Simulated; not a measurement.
**SrGa4, relaxation**

Input:

```yaml
crystal:
  lattice:
    - [0.0, 4.427264, 0.0]
    - [4.427264, 0.0, 0.0]
    - [2.213632, 2.213632, -5.359582]
  atoms:
    - { symbol: Sr, position: [0.0, 0.0, 0.0] }
    - { symbol: Ga, position: [0.38, 0.38, 0.24] }
    - { symbol: Ga, position: [0.62, 0.62, 0.76] }
    - { symbol: Ga, position: [0.75, 0.25, 0.5] }
    - { symbol: Ga, position: [0.25, 0.75, 0.5] }
  symmetry: { tolerance: 0.0003 }
kpoints:
  mp_grid: { grid: [6, 6, 6], shift: [0, 0, 0] }
magnetization:
  spin_polarized: false
scf:
  occupations: { method: methfessel_paxton, width: 0.0626 }
  lower_state_search: "off"
hamiltonian:
  pseudopotentials: { kind: paw }
  xc: r2scan
basis:
  ecutwfc: 500
  fft_grid_basis: typed
relax:
  max_steps: 40
  cell: { p_target: 0.0 }
  f_tol: 0.03
output:
  forces: true
  stress: true
  eigenvalues: true
  bader: true
  populations: true
  elf: true
  write_potential: true
  volumetric_format: npy
  dos:
    e_range: [-12, 8]
    de: 0.05
    projected: { site_lists: { Ga: [Ga], Sr: [Sr] } }
checkpoint:
  read: saved_state
```

Run with:

```bash
dft run input.yaml --threads 2 --pin off --max-ram 3584MiB --backend cpu --events-out ev --progress --plain --runs-dir out
```

Origin of the cell: a database entry, scaled a little.

The saved state is a converged single point of the same cell.

Excerpt of the output:

```
Pseudopotentials: kind: paw
Pseudopotential: Sr, paw, valence charge 10, recommended cutoff 500 eV (meta_gga), Sr.paw
Pseudopotential: Ga, paw, valence charge 13, recommended cutoff 500 eV (meta_gga), Ga.paw
Functional definition: r2SCAN
  exchange = r2scan_x(k0 = k0, k1 = k1, a1 = a1)
  correlation = r2scan_c
Crystal: 5 atoms, lattice volume = 105.051 Å³
Basis set: ecut = 500 eV, 2615 PW (Γ), exchange–correlation on 144×144×192 points (64 copies of the dense FFT grid, shifted against one another)
Bands: 38, of which v1, the nominal top of the filled ones, is band 31 counted from 1 (30 counted from 0)
Symmetry: 16 space group operations
Space group: I4/mmm (ITA 139), of the structure as read, at distance tolerance 1.4e-3 Å
[… 8 lines left out …]
Initial density: read from a saved state, or passed on in memory by an earlier SCF of this step, an earlier step, the calling program or the single point that the run made first
Functional: x = r2scan, c = r2scan; τ floored in thin density (d = 2e-4 eV/Å³)
SCF iter   1: F=—  HF=-18718.586741 eV  Δρ=1.85e-3  dr2=9.35e-3  dr2_τ=1.94e-4
SCF iter   2: F=—  HF=-18718.586501 eV  S|Δr|=    0.00e0  Δρ=9.87e-4  dr2=2.09e-3  dr2_τ=1.82e-5
SCF iter   3: F=—  HF=-18718.586600 eV  S|Δr|=    0.00e0  Δρ=3.86e-4  dr2=1.91e-4  dr2_τ=2.25e-6
SCF iter   4: F=—  HF=-18718.586513 eV  S|Δr|=    0.00e0  Δρ=1.38e-4  dr2=2.94e-5  dr2_τ=3.11e-7
SCF iter   5: F=—  HF=-18718.586513 eV  S|Δr|=    0.00e0  Δρ=3.61e-5  dr2=2.58e-6  dr2_τ=6.65e-8
SCF iter   6: F=—  HF=-18718.586513 eV  S|Δr|=    0.00e0  Δρ=8.52e-6  dr2=7.71e-8  dr2_τ=1.32e-9
SCF iter   7: F=-18718.586513 eV  HF=-18718.586513 eV  S|Δr|=    0.00e0  Δρ=5.57e-6  dr2=2.10e-8  dr2_τ=3.66e-10
relax step   1: F+E_penalty+E_count = -18718.586513 eV  Δ(F+E_penalty+E_count) = +0.000e0 eV  max|allowed force component| = 2.239e-1 eV/Å  Δτ_max = 0.0000 Å  P = +0.004 GPa  Ω = 105.051 Å³ […]
relax step   2: F+E_penalty+E_count = -18718.591172 eV  Δ(F+E_penalty+E_count) = -4.659e-3 eV  max|allowed force component| = 3.603e-2 eV/Å  Δτ_max = 0.0149 Å  P = +0.009 GPa  Ω = 104.935 Å³ […]
relax step   3: F+E_penalty+E_count = -18718.591511 eV  Δ(F+E_penalty+E_count) = -3.388e-4 eV  max|allowed force component| = 3.169e-3 eV/Å  Δτ_max = 0.0022 Å  P = -0.004 GPa  Ω = 104.973 Å³ […]
relax step   4: F+E_penalty+E_count = -18718.591490 eV  Δ(F+E_penalty+E_count) = +2.042e-5 eV  max|allowed force component| = 3.247e-3 eV/Å  Δτ_max = 0.0000 Å  P = -0.004 GPa  Ω = 104.973 Å³  stress off target by 3.20e-2 GPa […]
SCF 4 converged in 6 iterations: F = -18718.591490 eV  dr2 = 1.83e-11
basis re-selected at this cell: Δ(F+E_penalty+E_count) = +2.042e-5 eV, ΔP = -0.000 GPa vs the last step (what re-selecting the basis moved, of the pressure what is left beyond the Pulay corre […]
SCF converged after 6 iterations
Stability not checked: this state was not tested for a lower state beside it, because cold or Methfessel-Paxton smearing, or corrected tetrahedra, fill the levels in a way that the test cannot read (fill_not_monotonic; […]
Free energy (F): -18718.591490 eV
Harris-Foulkes:  -18718.591490 eV  (|F-HF|=1.89e-10)
Internal energy: -18718.591182 eV  (E = F + TS)
E sigma→0 (E₀):  -18718.591413 eV
Entropy (-TS):   -0.000308 eV (-0.062 meV/atom)
Fermi energy:    10.047742 eV
--- Per-component energies (eV) ---
  E_band       = -249.221322
  E_kinetic    = 707.343728
  E_local      = -8480.092377  (includes V_loc(G=0)·N_el)
  E_nonlocal   = 1898.847517
  E_hartree    = 3872.116299
  E_xc         = -415.414736
  E_vxc        = -419.730576  (∫ρ·V_xc dr)
  E_paw        = -10720.188167  (= ΣΔE_a)
  E_vpaw       = -1722.507690  (= ΣTr[D̂ρ^β])
  E_aug_tail   = -0.000147  (compensation charges beyond the density's cutoff)
  E_vtau       = 22.685584  (kinetic-family band-sum trace: ∫τ·v_τ [+ j·A + Jᵃ·Aᵃ] dr)
  E_ewald      = -5578.444983
  E_core_change = -2.758316  (= ΣΔE_core)
  E_smearing   = -0.000308  (= −TS)
  Σ components = -18718.591490   (vs F -18718.591490, Δ=0.00e0)
--- Forces (eV/Å), atoms counted from 1 ---
  atom   1  Sr    -0.000000     0.000000     0.000000
  atom   2  Ga     0.000000     0.000000    -0.003247
  atom   3  Ga     0.000000     0.000000     0.003247
  atom   4  Ga     0.000000     0.000000     0.000000
  atom   5  Ga     0.000000     0.000000    -0.000000
  max |Σ_I F_I| component: 0.0 eV/Å
--- Stress (GPa, compression-positive) ---
       -0.022743       0.000000       0.000000
        0.000000      -0.022743       0.000000
        0.000000       0.000000       0.032049
  P = ⅓ Tr σ = -0.0045 GPa (-0.045 kbar)
--- Relaxed structure (3 steps of the walk, 3 accepted, 1 SCFs on fresh bases) ---
  F+E_penalty+E_count = -18718.591490 eV   max|allowed force component| = 3.247e-3 eV/Å   (the final SCF, on the basis selected at the relaxed cell)
  cell:  # Å, volume = 104.9733 Å³
    - [0.0, 4.437225, 0.0]
    - [4.437225, 0.0, 0.0]
    - [2.218612, 2.218612, -5.331580]
  atoms:
    - { symbol: Sr, position: [0.0, 0.0, 0.0] }
    - { symbol: Ga, position: [0.381599, 0.381599, 0.236803] }
    - { symbol: Ga, position: [0.618401, 0.618401, 0.763197] }
    - { symbol: Ga, position: [0.75, 0.25, 0.5] }
    - { symbol: Ga, position: [0.25, 0.75, 0.5] }
--- Löwdin populations: 5 sites ---
  site symbol       q [e]
     0     Sr      8.1287
     1     Ga     13.5123
     2     Ga     13.5123
     3     Ga     13.2941
     4     Ga     13.2941
  spilling = 0.004169 (of n_electrons = 62.000000)
--- Bader charges: 5 sites ---
  site symbol  charge [e]  shift [e]
     0     Sr      1.3823     0.0000
     1     Ga     -0.4337     0.0001
     2     Ga     -0.4337     0.0001
     3     Ga     -0.2575     0.0001
     4     Ga     -0.2575     0.0001
  estimated error of the sums over rays = 6.2e-4 e
```

The starting structure.

Space group I4/mmm (No. 139); the run's cell has a = 4.427 Å, b = 4.427 Å, c = 6.207 Å, α = 69.11°, β = 69.11°, γ = 90.00°. Shortest distances: Ga–Ga 2.57 Å, Ga–Sr 3.38 Å.

After:

Space group I4/mmm (No. 139); the run's cell has a = 4.437 Å, b = 4.437 Å, c = 6.186 Å, α = 68.98°, β = 68.98°, γ = 90.00°. Shortest distances: Ga–Ga 2.53 Å, Ga–Sr 3.38 Å.

```yaml
Free_energy_lowered_by: 1.0 meV/atom
Volume_change: -0.07 %
Final_pressure: 0.00 GPa
Relaxation_steps_listed: 4
Formation_energy_elements_under_the_same_functional_gases_as_molecules_uncorrected: -0.481 eV/atom
```

Caveats: the relaxation held the start's symmetry, so the end may be a saddle point.

Time: 54 s of wall time on 2 CPU thread(s) of a shared host, from a saved density.
